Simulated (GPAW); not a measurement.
**LuC2: single point with PBE**

Crystal: LuC2.

```xyz
3
Lattice="-1.7780 2.3368 2.4315 1.7780 -2.3368 2.4315 1.7780 2.3368 -2.4315" Properties=species:S:1:pos:R:3 pbc="T T T"
Lu    0.0000    0.0000    0.0000
C     1.7780    1.6815    0.0000
C     0.0000    0.6553    2.4315
```

The cell comes from a database or a generator and needn't be the stable form of this composition.

* Program: GPAW 26.7.0
* Task: single point
* Functional: PBE
* Potentials or basis: GPAW PAW data sets (gpaw-data 1.2.1)
* Cutoff: 800 eV
* Basis: pw
* k mesh: 9 × 9 × 9
* Occupations: gaussian, width 0.05 eV
* Spin: no spin polarisation

* Pressure: -0.1 GPa
* Largest force: 0.164 eV/Å
* Band gap on the k mesh: none (metal or under the smearing width)

Forces in eV/Å, atoms in the order of the input:
```
Lu   0.000  0.000  0.000
C    0.000  0.164  0.000
C    0.000 -0.164  0.000
```

Stress tensor (GPa, compression positive):
```
 0.39  0.00  0.00
 0.00 -1.59  0.00
 0.00  0.00  0.89
```

Levels at points of the mesh, in eV from the Fermi level:
```
           k point  band 14  band 15  band 16  band 17  band 18  band 19
(0.00, 0.00, 0.00)    -4.25    -2.77    -2.77    -2.41    -0.83     2.46
```

Wall time 2.4 min on 1 thread of Arm Neoverse V1 (shared host), peak memory 0.37 GiB.

Caveat: one-centre terms of the f shell are cut off. The run has no spin-orbit coupling, so splittings on Lu are missing.
